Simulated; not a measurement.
Crystal: TiPd.

```
Pd Ti
1.0
     2.81471    0.00000    0.00000
     0.00000    2.81471    0.00000
     0.00000    0.00000    3.86576
Pd Ti
1 1
Direct
  0.50000 0.50000 0.50000
  0.00000 0.00000 0.00000
```

The cell comes from a database or a generator and needn't be the stable form of this composition.

```yaml
Program: an electronic-structure code
Task: relaxation of cell and atoms
Functional: B3LYP
Potentials_or_basis: built-in PAW
Cutoff: "420 eV (not typed: the program's choice for these potentials)"
k_mesh: 5 × 5 × 4
Occupations: fermi-dirac, width 0.05 eV
Spin: no spin polarisation
```

At the start: volume 15.31 Å³/atom.

Question: Where does the relaxation end?

Answer: It ends after 5 steps and the volume is 15.74 Å³/atom (+2.8 %); space group P4/mmm (No. 123, to 0.05 Å).

The path:
```csv
step,energy change (eV),largest force (eV/Å),volume (Å³)
1,0.0000,0.0000,30.63
2,-0.0031,0.0000,32.25
3,-0.0141,0.0000,31.54
4,-0.0141,0.0000,31.49
5,-0.0147,0.0000,31.49
```

Final structure:
```cif
data_structure
_symmetry_space_group_name_H-M 'P 1'
_symmetry_Int_Tables_number 1
_cell_length_a 2.8301
_cell_length_b 2.8301
_cell_length_c 3.9315
_cell_angle_alpha 90.000
_cell_angle_beta 90.000
_cell_angle_gamma 90.000
_cell_volume 31.49
loop_
_atom_site_label
_atom_site_type_symbol
_atom_site_fract_x
_atom_site_fract_y
_atom_site_fract_z
_atom_site_occupancy
Pd1 Pd 0.50000 0.50000 0.50000 1
Ti1 Ti 0.00000 0.00000 0.00000 1
```

Caveat: the k mesh is coarse (spacing up to 0.45 Å⁻¹), so the values aren't converged, least of all with exact exchange; the plane-wave basis is chosen anew once the cell has moved, so the energies of steps on either side of that aren't comparable; the PAW data sets come from PBE, with cores solved anew for the run's functional, which leaves a small shift of forces and pressure.

Run time: the B3LYP cell relaxation behind this (2 atoms in its input) took 1.8 min of wall time on one NVIDIA H100 GPU, with 2 threads of AMD EPYC 7R13 (Zen 3). The host was shared with other jobs. The program was a development build.
